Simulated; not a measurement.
Convergence of Al3Ni5 with the smearing width on a coarse mesh

Method: DFT PBE, scalar-relativistic, plane waves, PAW.

```xyz
8
Lattice="3.2778 -3.7005 0.0000 3.2778 3.7005 0.0000 0.0000 0.0000 3.7253" Properties=species:S:1:pos:R:3 pbc="T T T"
Al    3.2778    0.0000    0.0000
Al    3.2778   -2.0629    1.8626
Al    3.2778    2.0629    1.8626
Ni    0.0000    0.0000    0.0000
Ni    1.6389    1.8502    0.0000
Ni    1.6389   -1.8502    0.0000
Ni    1.8087    0.0000    1.8626
Ni    4.7470    0.0000    1.8626
```

* plane-wave cutoff: 420 eV
* Γ-centred k-mesh: 4×4×5
* spin treatment: unpolarised

The atoms are held and the smearing width on a coarse mesh is swept. Energies are extrapolated to zero smearing and count from the reference run, 8×8×10 Γ-centred mesh, Gaussian smearing 0.1 eV. The cell isn't necessarily relaxed at this level. Pressure is positive in compression.

| rule, width (eV) | ΔE (meV/atom) | ΔF, free energy (meV/atom) | P (GPa) | largest change of a force component (eV/Å) |
| --- | --- | --- | --- | --- |
| Gaussian 0.01 | -1.99 | -0.70 | 6.78 | 0.015 |
| Gaussian 0.05 | -2.13 | -1.24 | 6.79 | 0.034 |
| Gaussian 0.1 | -2.28 | -2.37 | 6.82 | 0.038 |
| Gaussian 0.2 | -2.54 | -6.49 | 6.91 | 0.024 |
| Gaussian 0.4 | -4.00 | -20.7 | 7.15 | 0.029 |

Cost: 5 runs of about 1.2 core-minutes in all, on Intel Xeon Processor @ 2.50GHz (Skylake/Cascade Lake) (shared hosts).